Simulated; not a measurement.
# ReSe2 (P-1): further runs, part 2 of 2

## Step 5: Single point, exchange-only PBE, 19.86 Å³/atom (volume scaled by 0.96)

input.yaml

```yaml
crystal:
  lattice:
    - [6.5172120276, 0.0, 0.0]
    - [-3.2066124125, 5.8015865951, 0.0]
    - [-1.7097630843, -1.1858255183, 6.3016466247]
  atoms:
    - { symbol: Re, position: [0.2526, 0.6973, 0.5057] }
    - { symbol: Re, position: [0.7474, 0.3027, 0.4943] }
    - { symbol: Re, position: [0.6962, 0.698, 0.5063] }
    - { symbol: Re, position: [0.3038, 0.302, 0.4937] }
    - { symbol: Se, position: [0.0107, 0.8779, 0.2911] }
    - { symbol: Se, position: [0.9893, 0.1221, 0.7089] }
    - { symbol: Se, position: [0.017, 0.638, 0.778] }
    - { symbol: Se, position: [0.983, 0.362, 0.222] }
    - { symbol: Se, position: [0.5125, 0.64, 0.7772] }
    - { symbol: Se, position: [0.4875, 0.36, 0.2228] }
    - { symbol: Se, position: [0.5107, 0.8779, 0.2911] }
    - { symbol: Se, position: [0.4893, 0.1221, 0.7089] }
hamiltonian:
  xc: { exchange: pbe, correlation: none }
  pseudopotentials: { kind: paw }
kpoints:
  mp_grid: { grid: [5, 5, 4] }
scf:
  occupations: { method: fermi_dirac, width: 0.05 }
output:
  forces: true
  stress: true
  eigenvalues: true
```

On the command line:

```sh
> dft run input.yaml --threads 2 --pin off --max-ram 5120MiB --backend cpu --events-out ev --progress --plain --runs-dir out
```

Wall time 41 s (2 threads of Arm Neoverse V1, shared host); peak memory 1.2 GiB.

Results (log left out):

| Property | Result |
| --- | --- |
| Free energy | -86360.9550 eV |
| Pressure | 31.9 GPa |
| Largest force | 5.520 eV/Å |
| Band gap on the k mesh | 0.77 eV, indirect (least direct gap 0.93 eV) |

Caveat: odd divisions of the mesh miss points on the zone boundary, where band edges often lie, so the gap on the mesh can be too wide; spin-orbit coupling is left out, which moves the levels of the heavy elements; the PAW data sets come from PBE, with cores solved anew for the run's functional, which leaves a small shift of forces and pressure; forces of over 1 eV/Å show positions far from the minimum, so gaps and moduli don't describe the material at rest.

## Step 6: Single point, exchange-only PBE, 20.27 Å³/atom (volume scaled by 0.98)

input.yaml: that of step 5 with these lines changed.

```diff
@@ -2,5 +2,5 @@
   lattice:
-    - [6.5172120276, 0.0, 0.0]
-    - [-3.2066124125, 5.8015865951, 0.0]
-    - [-1.7097630843, -1.1858255183, 6.3016466247]
+    - [6.5621597378, 0.0, 0.0]
+    - [-3.2287276798, 5.8415988015, 0.0]
+    - [-1.7215549265, -1.1940038838, 6.34510763]
   atoms:
@@ -29 +29,5 @@
   eigenvalues: true
+  write_density: true
+  write_potential: true
+  elf: true
+  volumetric_format: npy
```

Potentials or basis: built-in PAW.

On the command line:

```sh
> dft run input.yaml --threads 2 --pin off --max-ram 5120MiB --backend cpu --events-out ev --progress --plain --runs-dir out
```

Run time: 78 s. Hardware: 2 threads of Arm Neoverse V1, shared host; peak memory 1.2 GiB.

The run converged. Its results:

| Item | Value |
| --- | --- |
| Free energy | -86361.8735 eV |
| Pressure | 27.5 GPa |
| Largest force | 4.911 eV/Å |
| Band gap on the k mesh | 0.76 eV, indirect (least direct gap 0.91 eV) |

Caveat: odd divisions of the mesh miss points on the zone boundary, where band edges often lie, so the gap on the mesh can be too wide; spin-orbit coupling is left out, which moves the levels of the heavy elements; the PAW data sets come from PBE, with cores solved anew for the run's functional, which leaves a small shift of forces and pressure; forces of over 1 eV/Å show positions far from the minimum, so gaps and moduli don't describe the material at rest.

## Step 7: Single point, exchange-only PBE, 20.68 Å³/atom

input.yaml: that of step 6 with these lines changed.

```diff
@@ -2,5 +2,5 @@
   lattice:
-    - [6.5621597378, 0.0, 0.0]
-    - [-3.2287276798, 5.8415988015, 0.0]
-    - [-1.7215549265, -1.1940038838, 6.34510763]
+    - [6.6065, 0.0, 0.0]
+    - [-3.2505440691, 5.881070261, 0.0]
+    - [-1.7331874072, -1.2020717223, 6.3879812794]
   atoms:
```

On the command line:

```sh
> dft run input.yaml --threads 2 --pin off --max-ram 5120MiB --backend cpu --events-out ev --progress --plain --runs-dir out
```

It took 65 s on 2 threads of Arm Neoverse V1, shared host; peak memory 1.2 GiB.

It converged, with:

```
Free energy            : -86362.6637 eV
Pressure               : 23.6 GPa
Largest force          : 4.348 eV/Å
Band gap on the k mesh : 0.74 eV, indirect (least direct gap 0.90 eV)
```

Caveat: odd divisions of the mesh miss points on the zone boundary, where band edges often lie, so the gap on the mesh can be too wide; spin-orbit coupling is left out, which moves the levels of the heavy elements; the PAW data sets come from PBE, with cores solved anew for the run's functional, which leaves a small shift of forces and pressure; forces of over 1 eV/Å show positions far from the minimum, so gaps and moduli don't describe the material at rest.

## Step 8: Single point, exchange-only PBE, 21.10 Å³/atom (volume scaled by 1.02)

input.yaml: that of step 7 with these lines changed.

```diff
@@ -2,5 +2,5 @@
   lattice:
-    - [6.6065, 0.0, 0.0]
-    - [-3.2505440691, 5.881070261, 0.0]
-    - [-1.7331874072, -1.2020717223, 6.3879812794]
+    - [6.6502529307, 0.0, 0.0]
+    - [-3.2720714784, 5.9200188812, 0.0]
+    - [-1.744665804, -1.2100326942, 6.4302870241]
   atoms:
@@ -29,5 +29 @@
   eigenvalues: true
-  write_density: true
-  write_potential: true
-  elf: true
-  volumetric_format: npy
```

On the command line:

```sh
> dft run input.yaml --threads 2 --pin off --max-ram 5120MiB --backend cpu --events-out ev --progress --plain --runs-dir out
```

Wall time 45 s (2 threads of Arm Neoverse V1, shared host); peak memory 1.2 GiB.

Results (log left out):

```yaml
Free_energy: -86363.3375 eV
Pressure: 20.0 GPa
Largest_force: 3.827 eV/Å
Band_gap_on_the_k_mesh: 0.73 eV, indirect (least direct gap 0.88 eV)
```

Caveat: odd divisions of the mesh miss points on the zone boundary, where band edges often lie, so the gap on the mesh can be too wide; spin-orbit coupling is left out, which moves the levels of the heavy elements; the PAW data sets come from PBE, with cores solved anew for the run's functional, which leaves a small shift of forces and pressure; forces of over 1 eV/Å show positions far from the minimum, so gaps and moduli don't describe the material at rest.

## Step 9: Single point, exchange-only PBE, 21.51 Å³/atom (volume scaled by 1.04)

input.yaml: that of step 8 with these lines changed.

```diff
@@ -2,5 +2,5 @@
   lattice:
-    - [6.6502529307, 0.0, 0.0]
-    - [-3.2720714784, 5.9200188812, 0.0]
-    - [-1.744665804, -1.2100326942, 6.4302870241]
+    - [6.6934376013, 0.0, 0.0]
+    - [-3.2933192911, 5.9584616395, 0.0]
+    - [-1.7559951202, -1.2178902695, 6.4720433047]
   atoms:
```

Potentials or basis: built-in PAW.

On the command line:

```sh
> dft run input.yaml --threads 2 --pin off --max-ram 5120MiB --backend cpu --events-out ev --progress --plain --runs-dir out
```

Run time: 46 s. Hardware: 2 threads of Arm Neoverse V1, shared host; peak memory 1.3 GiB.

It converged, with:

```yaml
Free_energy: -86363.9058 eV
Pressure: 16.7 GPa
Largest_force: 3.345 eV/Å
Band_gap_on_the_k_mesh: 0.72 eV, indirect (least direct gap 0.87 eV)
```

Caveat: odd divisions of the mesh miss points on the zone boundary, where band edges often lie, so the gap on the mesh can be too wide; spin-orbit coupling is left out, which moves the levels of the heavy elements; the PAW data sets come from PBE, with cores solved anew for the run's functional, which leaves a small shift of forces and pressure; forces of over 1 eV/Å show positions far from the minimum, so gaps and moduli don't describe the material at rest.

## Step 10: Single point, exchange-only PBE, 21.92 Å³/atom (volume scaled by 1.06)

input.yaml: that of step 9 with these lines changed.

```diff
@@ -2,5 +2,5 @@
   lattice:
-    - [6.6934376013, 0.0, 0.0]
-    - [-3.2933192911, 5.9584616395, 0.0]
-    - [-1.7559951202, -1.2178902695, 6.4720433047]
+    - [6.7360721113, 0.0, 0.0]
+    - [-3.3142964127, 5.9964146477, 0.0]
+    - [-1.767180104, -1.2256477415, 6.5132676219]
   atoms:
```

On the command line:

```sh
> dft run input.yaml --threads 2 --pin off --max-ram 5120MiB --backend cpu --events-out ev --progress --plain --runs-dir out
```

Run time: 47 s. Hardware: 2 threads of Arm Neoverse V1, shared host; peak memory 1.3 GiB.

The run converged. Its results:

```
Free energy            : -86364.3784 eV
Pressure               : 13.8 GPa
Largest force          : 2.901 eV/Å
Band gap on the k mesh : 0.71 eV, indirect (least direct gap 0.85 eV)
```

Caveat: odd divisions of the mesh miss points on the zone boundary, where band edges often lie, so the gap on the mesh can be too wide; spin-orbit coupling is left out, which moves the levels of the heavy elements; the PAW data sets come from PBE, with cores solved anew for the run's functional, which leaves a small shift of forces and pressure; forces of over 1 eV/Å show positions far from the minimum, so gaps and moduli don't describe the material at rest.

## Step 11: Equation of state, exchange-only PBE

Potentials or basis: built-in PAW.

No new run: the results of the series are fitted here.

What came out:

* Equilibrium volume: outside the volumes run

Energy against volume, from the lowest point:
```tsv
volume (Å³/atom)	energy (meV/atom)
19.442	373.64
19.856	285.28
20.269	208.74
20.683	142.89
21.096	86.74
21.510	39.38
21.924	0.00
```

Caveat: the potentials were made for another functional, which shifts forces and pressure. Spin-orbit coupling is left out, which matters for the levels of Re.

## Step 12: Overview

| task | level | points for each segment of the path | gap on the mesh (eV) | pressure (GPa) | largest force (eV/Å) |
| --- | --- | --- | --- | --- | --- |
| band structure | PBE | 10 | 0.72 | 7.3 | 2.95 |
| band structure | RPBE | 10 | 0.74 | 9.7 | 3.07 |
| equation of state | exchange-only PBE | - | - | - | - |

Alike in all rows: potentials or basis built-in PAW; no spin polarisation; cell as given; k mesh 5 × 5 × 4; cutoff (eV) 420; smearing fermi-dirac 0.05 eV.

Caveats: spin-orbit coupling is left out, which moves the levels of the heavy elements (some runs); forces of over 1 eV/Å show positions far from the minimum, so gaps and moduli don't describe the material at rest (some runs); the PAW data sets come from PBE, with cores solved anew for the run's functional, which leaves a small shift of forces and pressure (some runs); the potentials were made for another functional, which shifts forces and pressure (some runs).

Total energies depend on the potentials used, so only differences within one code and one set of settings carry meaning.
